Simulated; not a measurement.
Runs of the program on Ti3InC. The structure is cubic, space group Pm-3m (No. 221). The conventional cell has a = 4.236 Å, b = 4.236 Å, c = 4.236 Å, α = 90.00°, β = 90.00°, γ = 90.00°. In (site symmetry m-3m) is surrounded by 12 Ti at 2.99 Å. Ti (site symmetry 4/mmm) has 2 C at 2.12 Å as nearest neighbours. Around C (site symmetry m-3m) lie 6 Ti at 2.12 Å. The cell comes from a database or a generator and needn't be the stable form of this composition.

```csv
level,cutoff (eV),gap on the mesh (eV),pressure (GPa),relaxed volume (Å³/atom)
RPBE,420,none,0.0,(b)
revPBE,420,none,0.0,15.57
r2SCAN,500,none,0.0,15.16
PBEsol,420,none,0.0,14.81
PBE,420,none,0.0,15.31
LDA,420,none,0.0,(a)
BLYP,420,none,0.0,15.83
```

Alike in all rows: task relaxation of cell and atoms; potentials or basis built-in PAW; no spin polarisation; cell relaxed; k mesh 6 × 6 × 6; smearing fermi-dirac 0.05 eV.

Q: Fill in the values left out.

A: (a) 14.41; (b) 15.67.

Caveats: the plane-wave basis is chosen anew once the cell has moved, so the energies of steps on either side of that aren't comparable; the PAW data sets come from PBE, with cores solved anew for the run's functional, which leaves a small shift of forces and pressure (some runs).

A k mesh can miss the band edges, and the runs leave out spin-orbit coupling on In.

A gap of «none» marks a metal or a gap under the smearing width.

Wall time of the runs with 5 atoms in the input: revPBE cell relaxation, 8.5 s; PBE cell relaxation, 8.5 s; LDA cell relaxation, 11 s; RPBE cell relaxation, 11 s; BLYP cell relaxation, 11 s; PBEsol cell relaxation, 11 s; r2SCAN cell relaxation, 18 s. They ran on 2 threads of Arm Neoverse V1. This isn't a like-for-like benchmark. The hosts were shared with other jobs. The program was a development build.
